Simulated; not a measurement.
A run of the program is set up as follows.

File input.yaml:

```yaml
crystal:
  lattice:
    - [3.7204640793, 0.0, 0.0]
    - [-1.8602320396, 3.2220164065, 0.0]
    - [0.0, 0.0, 7.1482664684]
  atoms:
    - { symbol: Te, position: [0.3333333333, 0.6666666667, 0.25436777] }
    - { symbol: Te, position: [0.6666666667, 0.3333333333, 0.74563223] }
    - { symbol: Nb, position: [0.0, 0.0, 0.0] }
hamiltonian:
  xc: r2scan
  pseudopotentials: { kind: paw }
kpoints:
  mp_grid: { grid: [8, 8, 4] }
  band_path:
    path:
      - [[0.0, 0.0, 0.0], [0.5, 0.0, 0.0], [0.3333333333, 0.3333333333, 0.0], [0.0, 0.0, 0.0], [0.0, 0.0, 0.5], [0.5, 0.0, 0.5], [0.3333333333, 0.3333333333, 0.5], [0.0, 0.0, 0.5]]
      - [[0.5, 0.0, 0.5], [0.5, 0.0, 0.0]]
      - [[0.3333333333, 0.3333333333, 0.0], [0.3333333333, 0.3333333333, 0.5]]
    npoints: 14
scf:
  occupations: { method: fermi_dirac, width: 0.05 }
  n_extra_bands: 7
output:
  forces: true
  stress: true
  eigenvalues: true
  fatbands: false
```

Potentials or basis: built-in PAW.

The run is started by

```sh
$ dft run input.yaml --threads 2 --pin off --max-ram 5632MiB --backend cpu --events-out ev --progress --plain --runs-dir out
```

(1) What does it give for the largest force?

(2) What does it give for the pressure?

Answers

(1) 0.080 eV/Å.

(2) -0.6 GPa.

Caveat: spin-orbit coupling is left out, which moves the levels of the heavy elements; the PAW data sets come from PBE, with cores solved anew for the run's functional, which leaves a small shift of forces and pressure.

Timing: the r2SCAN band structure behind this (3 atoms in its input) took 8.2 s (wall time) on 2 threads of AMD EPYC 7R13 (Zen 3), with a peak memory of 0.67 GiB. The host was shared, so the time is rough. The program was a development build.
